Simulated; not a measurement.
# CaH3Pd: single point with PBE

CaH3Pd:

```
Pd Ca H
1.0
     3.70672    0.00000    0.00000
     0.00000    3.70672    0.00000
     0.00000    0.00000    3.70672
Pd Ca H
1 1 3
Direct
  0.99123 0.00970 0.99793
  0.49994 0.49009 0.49337
  0.00115 0.99431 0.51105
  0.99283 0.50305 0.00747
  0.49372 0.99243 0.99858
```

The cell comes from a database or a generator and needn't be the stable form of this composition.

The cell isn't the ideal one: atoms moved at random, drawn with an rms of 0.05 Å.

```yaml
Program: an electronic-structure code
Task: single point
Functional: PBE
Potentials_or_basis: built-in PAW
Cutoff: "420 eV (not typed: the program's choice for these potentials)"
k_mesh: 7 × 7 × 7
Occupations: fermi-dirac, width 0.05 eV
Spin: no spin polarisation
```

The pressure is 1.3 GPa. The largest force is 0.372 eV/Å and the band gap on the k mesh is none (metal or under the smearing width).

Forces on the atoms (eV/Å):
```
Pd   0.118 -0.305  0.178
Ca  -0.068  0.137  0.099
H   -0.053  0.073 -0.235
H    0.004  0.008 -0.051
H   -0.001  0.087  0.010
```

Stress tensor (GPa, compression positive):
```
 1.25 -0.03 -0.05
-0.03  1.22  0.05
-0.05  0.05  1.43
```

Levels at points of the mesh, in eV from the Fermi level:
| k point | band 12 | band 13 | band 14 | band 15 | band 16 | band 17 | band 18 | band 19 | band 20 |
| --- | --- | --- | --- | --- | --- | --- | --- | --- | --- |
| (0.00, 0.00, 0.00) | -3.03 | -3.03 | -3.02 | 1.80 | 1.83 | 4.55 | 4.60 | 4.62 | 4.65 |

It took 7.1 s on 2 threads of Arm Neoverse V2 (shared host), peak memory 0.45 GiB.
